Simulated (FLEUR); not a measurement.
Crystal: TlBr.

```
Tl Br
1.0
     3.98000    0.00000    0.00000
     0.00000    3.98000    0.00000
     0.00000    0.00000    3.98000
Tl Br
1 1
Direct
  0.00000 0.00000 0.00000
  0.50000 0.50000 0.50000
```

```yaml
Program: FLEUR MaX-R8.1 (later development tree)
Task: single point
Functional: PBE
Potentials_or_basis: all-electron
Basis: FLAPW
Kmax: 4.1 1/bohr
k_mesh: 7 × 7 × 7
Occupations: fermi-dirac, width 0.05 eV
Spin: no spin polarisation
Gmax: 12.7 1/bohr
Muffin-tin_radii: Tl 2.66, Br 2.66 bohr
lmax: Tl 11, Br 11
Local_orbitals_a_species: Tl 5, Br 5
Max_iterations: 60
Mixing_factor: 0.05
Mixer: Anderson
Mixer_history: 15
Density_convergence: 1e-05 me/bohr^3
```

On this cell: largest force zero by symmetry; band gap on the k mesh 2.30 eV, direct.

The same run follows on a disturbed copy (atoms moved at random, drawn with an rms of 0.05 Å):

```
CELL_PARAMETERS angstrom
3.98000 0.00000 0.00000
0.00000 3.98000 0.00000
0.00000 0.00000 3.98000
ATOMIC_POSITIONS crystal
Tl 0.98422 0.00004 0.01290
Br 0.49228 0.49169 0.49911
```

Task: What does the disturbed cell give?

Result: The energy moves by +0.4 meV/atom; largest force 0.023 eV/Å; band gap on the k mesh 2.30 eV, direct.

Forces in eV/Å, atoms in the order of the input:
```
Tl   0.010 -0.010 -0.017
Br  -0.010  0.010  0.017
```

Caveats: spin-orbit coupling is left out, which as a rule narrows the gap of such compounds by several tenths of an eV; an odd mesh through Γ misses points on the zone boundary, where band edges often lie.

Cost: of two timed runs behind this (PBE single point; inputs of 2 atoms), the shorter needed 61 s of wall time and the longer 21 min, on one thread of Arm Neoverse V2. Launch command: `inpgen -f crystal.txt -profile fastHighL; fleur_MPI`. The hosts were shared with other jobs, which can slow a run.
